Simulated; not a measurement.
## Bands of ScCu

```xyz
2
Lattice="3.2409 0.0000 0.0000 0.0000 3.2409 0.0000 0.0000 0.0000 3.2409" Properties=species:S:1:pos:R:3 pbc="T T T"
Sc    1.6204    1.6204    1.6204
Cu    0.0000    0.0000    0.0000
```

Atom numbers follow the list: Sc1, Cu2.

The cell is the one relaxed in the Materials Project (mp-1169), not relaxed further here; entries there can be hypothetical.

Level of theory: DFT, r2SCAN, all-electron LAPW, scalar-relativistic.

Numerical set-up: a Γ-centred 13×13×13 k mesh, Fermi–Dirac smearing of 0.05 eV, basis error target 1 meV/atom, no spin polarisation.

Points in fractions of the reciprocal vectors of this cell: Γ (0, 0, 0), X (0, 0.5, 0), M (0.5, 0.5, 0), R (0.5, 0.5, 0.5). The path joins them by straight lines in the order Γ–X–M–Γ–R–X–R–M; legs that retrace an earlier one aren't tabulated. Energies are in eV from the Fermi level.

(1) Metal or insulator at this level of theory?

(2) Tabulate bands 12 to 17, counted from the lowest band of the run, along the path.

Results:

(1) No gap opens: metallic or semimetallic.

(2) 
```json
{"k (1/Å)": "0.00", "point": "Γ", "band 12": "-3.07", "band 13": "-3.07", "band 14": "-3.07", "band 15": "0.73", "band 16": "0.73", "band 17": "3.47"}
{"k (1/Å)": "0.24", "point": "", "band 12": "-3.09", "band 13": "-3.09", "band 14": "-3.05", "band 15": "0.68", "band 16": "0.70", "band 17": "3.05"}
{"k (1/Å)": "0.48", "point": "", "band 12": "-3.13", "band 13": "-3.13", "band 14": "-3.02", "band 15": "0.18", "band 16": "0.64", "band 17": "2.32"}
{"k (1/Å)": "0.73", "point": "", "band 12": "-3.18", "band 13": "-3.18", "band 14": "-2.98", "band 15": "-1.14", "band 16": "0.56", "band 17": "1.78"}
{"k (1/Å)": "0.97", "point": "X", "band 12": "-3.20", "band 13": "-3.20", "band 14": "-2.97", "band 15": "-2.16", "band 16": "0.52", "band 17": "1.58"}
{"k (1/Å)": "1.21", "point": "", "band 12": "-3.23", "band 13": "-3.04", "band 14": "-2.78", "band 15": "-2.18", "band 16": "0.71", "band 17": "1.48"}
{"k (1/Å)": "1.45", "point": "", "band 12": "-3.31", "band 13": "-3.21", "band 14": "-2.19", "band 15": "-1.90", "band 16": "1.11", "band 17": "1.13"}
{"k (1/Å)": "1.70", "point": "", "band 12": "-3.36", "band 13": "-2.89", "band 14": "-2.06", "band 15": "-0.76", "band 16": "0.47", "band 17": "1.35"}
{"k (1/Å)": "1.94", "point": "M", "band 12": "-3.42", "band 13": "-2.72", "band 14": "-1.83", "band 15": "0.03", "band 16": "0.03", "band 17": "1.13"}
{"k (1/Å)": "2.28", "point": "", "band 12": "-3.30", "band 13": "-2.98", "band 14": "-2.60", "band 15": "-0.33", "band 16": "0.24", "band 17": "1.48"}
{"k (1/Å)": "2.62", "point": "", "band 12": "-3.24", "band 13": "-3.21", "band 14": "-3.10", "band 15": "0.27", "band 16": "0.54", "band 17": "1.52"}
{"k (1/Å)": "2.97", "point": "", "band 12": "-3.12", "band 13": "-3.11", "band 14": "-3.04", "band 15": "0.68", "band 16": "0.69", "band 17": "2.60"}
{"k (1/Å)": "3.31", "point": "Γ", "band 12": "-3.07", "band 13": "-3.07", "band 14": "-3.07", "band 15": "0.73", "band 16": "0.73", "band 17": "3.47"}
{"k (1/Å)": "3.73", "point": "", "band 12": "-3.14", "band 13": "-3.14", "band 14": "-3.05", "band 15": "0.70", "band 16": "0.70", "band 17": "2.33"}
{"k (1/Å)": "4.15", "point": "", "band 12": "-3.33", "band 13": "-3.33", "band 14": "-3.33", "band 15": "0.43", "band 16": "0.43", "band 17": "1.95"}
{"k (1/Å)": "4.57", "point": "", "band 12": "-3.02", "band 13": "-3.02", "band 14": "-2.61", "band 15": "-0.79", "band 16": "-0.79", "band 17": "3.19"}
{"k (1/Å)": "4.99", "point": "R", "band 12": "-2.70", "band 13": "-2.70", "band 14": "-1.55", "band 15": "-1.55", "band 16": "-1.55", "band 17": "3.42"}
{"k (1/Å)": "5.33", "point": "", "band 12": "-3.02", "band 13": "-2.94", "band 14": "-2.00", "band 15": "-1.30", "band 16": "-0.93", "band 17": "3.24"}
{"k (1/Å)": "5.67", "point": "", "band 12": "-3.36", "band 13": "-3.35", "band 14": "-2.22", "band 15": "-1.45", "band 16": "0.19", "band 17": "1.89"}
{"k (1/Å)": "6.02", "point": "", "band 12": "-3.29", "band 13": "-3.11", "band 14": "-2.50", "band 15": "-2.19", "band 16": "0.90", "band 17": "1.18"}
{"k (1/Å)": "6.36", "point": "X", "band 12": "-3.20", "band 13": "-3.20", "band 14": "-2.97", "band 15": "-2.16", "band 16": "0.52", "band 17": "1.58"}
{"k (1/Å)": "7.73", "point": "R", "band 12": "-2.70", "band 13": "-2.70", "band 14": "-1.55", "band 15": "-1.55", "band 16": "-1.55", "band 17": "3.42"}
{"k (1/Å)": "7.97", "point": "", "band 12": "-3.02", "band 13": "-2.71", "band 14": "-1.64", "band 15": "-1.38", "band 16": "-1.38", "band 17": "3.45"}
{"k (1/Å)": "8.22", "point": "", "band 12": "-3.50", "band 13": "-2.71", "band 14": "-1.74", "band 15": "-0.92", "band 16": "-0.92", "band 17": "2.24"}
{"k (1/Å)": "8.46", "point": "", "band 12": "-3.44", "band 13": "-2.72", "band 14": "-1.80", "band 15": "-0.32", "band 16": "-0.32", "band 17": "1.41"}
{"k (1/Å)": "8.70", "point": "M", "band 12": "-3.42", "band 13": "-2.72", "band 14": "-1.83", "band 15": "0.03", "band 16": "0.03", "band 17": "1.13"}
```

The run behind this (2 atoms in its input) took 28 s of wall time on one thread (processor not recorded). The program was a development build.
